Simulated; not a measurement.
# How the vibrations of TiC change with volume

Theory: DFT LDA, scalar-relativistic, plane waves, PAW. Cutoff 420 eV, 16×16×16 k-points (Γ-centred), Fermi-Dirac smearing of 0.15 eV. No spin polarisation. Phonons by linear response, acoustic sum rule imposed.

Relaxed structure:
Space group Fm-3m (No. 225). a = 4.261 Å, b = 4.261 Å, c = 4.261 Å, α = 90.00°, β = 90.00°, γ = 90.00°
```csv
atom,site,symmetry,x,y,z
Ti,4a,m-3m,0.0000,0.0000,0.0000
C,4b,m-3m,0.5000,0.0000,0.0000
```

In a metal, frequencies depend on the k mesh and the smearing, soft modes most.

Cells at 0.98 and 1.02 times the equilibrium volume were relaxed in shape and atoms as far as symmetry leaves them free; γ = −d ln ν / d ln V, modes matched by rank.

Q: Give the optical frequencies at Γ (cm⁻¹) at the three volumes and the mode Grüneisen parameters.

A:
```csv
0.98 V,V,1.02 V,γ,degeneracy
573,553,533,1.82,3
```

Q: What pressures hold the two strained cells, and what bulk modulus follows?

A: 5.93 GPa at 0.98 V and -5.36 GPa at 1.02 V, so B = −dP/d ln V ≈ 282 GPa.

Cost: 6 runs of about 0.51 core-minutes in all, on AMD EPYC 9R45 (Zen 5) (shared hosts).